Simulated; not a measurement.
A run of the program is set up as follows.

File input.yaml:

```yaml
crystal:
  lattice:
    - [4.1444, 0.0, 0.0]
    - [0.0, 4.1444, 0.0]
    - [0.0, 0.0, 4.1444]
  atoms:
    - { symbol: Yb, position: [0.0, 0.0, 0.0], spin: 1.0 }
    - { symbol: B, position: [0.5, 0.5, 0.793] }
    - { symbol: B, position: [0.5, 0.5, 0.207] }
    - { symbol: B, position: [0.5, 0.793, 0.5] }
    - { symbol: B, position: [0.793, 0.5, 0.5] }
    - { symbol: B, position: [0.5, 0.207, 0.5] }
    - { symbol: B, position: [0.207, 0.5, 0.5] }
hamiltonian:
  xc: lda
  pseudopotentials: { kind: paw }
magnetization:
  spin_polarized: true
kpoints:
  mp_grid: { grid: [6, 6, 6] }
  band_path:
    path:
      - [[0.0, 0.0, 0.0], [0.0, 0.5, 0.0], [0.5, 0.5, 0.0], [0.0, 0.0, 0.0], [0.5, 0.5, 0.5], [0.0, 0.5, 0.0]]
      - [[0.5, 0.5, 0.0], [0.5, 0.5, 0.5]]
    npoints: 10
scf:
  occupations: { method: fermi_dirac, width: 0.05 }
  n_extra_bands: 17
output:
  forces: true
  stress: true
  eigenvalues: true
  fatbands: true
```

Potentials or basis: built-in PAW.

Launch:

```bash
$ dft run input.yaml --threads 4 --pin off --max-ram 11264MiB --backend cpu --events-out ev --progress --plain --runs-dir out
```

(1) What does it give for the net moment?

(2) Predict the pressure.

## Answers

(1) 0.00 μB per cell.

(2) -7.4 GPa.

Caveat: spin-orbit coupling is left out, which moves the levels of the heavy elements; without U or exact exchange the f levels are misplaced, which can shift volumes; the PAW data sets come from PBE, with cores solved anew for the run's functional, which leaves a small shift of forces and pressure; forces of over 1 eV/Å show positions far from the minimum, so gaps and moduli don't describe the material at rest; the starting moments weren't kept.

**Experimental background.**

From “Electronic structure of YbB6: Is it a Topological Insulator or not?”, 2015, arxiv:1508.07212, for a bulk crystal of YbB6 at 30 K: band gap 0.32 eV (direct).

A measured gap of YbB6 is 0.32 eV (direct; 30 K; “Electronic structure of YbB6: Is it a Topological Insulator or not?”, 2015, arxiv:1508.07212); the calculated 0.00 eV misses it by -0.32 eV. Spin-orbit coupling on Yb is left out. The value is that of LDA on a finite k mesh, which can miss the band edges, without temperature or zero-point motion. Semilocal functionals fall short of measured gaps as a rule.

The LDA band structure behind this (7 atoms in its input) took 4.7 s of wall time on 4 threads of Intel Xeon 6975P-C (Granite Rapids), with a peak memory of 0.49 GiB. The host was shared, so the time is rough. The program was a development build.
